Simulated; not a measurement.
# BP (F-43m), random displacements

Theory: DFT PBE, scalar-relativistic, plane waves, PAW. Settings: plane waves to 420 eV, k-mesh 6×6×6 (Γ-centred), Gaussian smearing 0.05 eV. No spin polarisation. Energies are free energies at this smearing, counted from the undisturbed cell; pressure is positive in compression.

Zero of the scan (relaxed at this level):

```yaml
crystal:
  lattice:
    - [4.54830, 0.00000, 0.00000]
    - [0.00000, -4.54830, 0.00000]
    - [0.00000, 0.00000, -4.54830]
  atoms:
    - { symbol: B, position: [0.00000, 0.00000, 0.00000] }
    - { symbol: B, position: [0.50000, 0.50000, 0.00000] }
    - { symbol: B, position: [0.50000, 0.00000, 0.50000] }
    - { symbol: B, position: [0.00000, 0.50000, 0.50000] }
    - { symbol: P, position: [0.75000, 0.75000, 0.75000] }
    - { symbol: P, position: [0.25000, 0.25000, 0.75000] }
    - { symbol: P, position: [0.25000, 0.75000, 0.25000] }
    - { symbol: P, position: [0.75000, 0.25000, 0.25000] }
```

The atoms are displaced (Å, in the unstrained cell):

| atom | ux | uy | uz |
| --- | --- | --- | --- |
| B1 | 0.050 | 0.084 | 0.121 |
| B2 | 0.057 | -0.073 | -0.003 |
| B3 | -0.171 | 0.092 | -0.004 |
| B4 | -0.013 | -0.104 | -0.073 |
| P5 | 0.075 | -0.069 | -0.026 |
| P6 | -0.057 | 0.125 | 0.062 |
| P7 | 0.104 | -0.014 | -0.059 |
| P8 | -0.045 | -0.040 | -0.019 |

Strain (Voigt, engineering shear): (0.0090, 0.0204, -0.0032, 0.0094, -0.0242, -0.0108).

What are the energy change, the stress and the forces?

ΔE = 227.6 meV/atom; stress (xx, yy, zz, yz, xz, xy; compression positive) (0.90, -0.95, 4.73, 3.97, 3.67, -1.18) GPa; gap on the mesh 0.15 eV.
```csv
atom,Fx (eV/Å),Fy,Fz
B1,-0.14,-1.57,-3.64
B2,-0.20,1.51,0.09
B3,4.49,-2.43,-0.78
B4,0.60,2.27,1.55
P5,-2.71,1.26,0.68
P6,0.48,-3.68,-1.03
P7,-3.23,2.15,2.84
P8,0.71,0.50,0.28
```

Cost: 1 run of about 0.42 core-minutes, on Arm Neoverse V1 (shared hosts).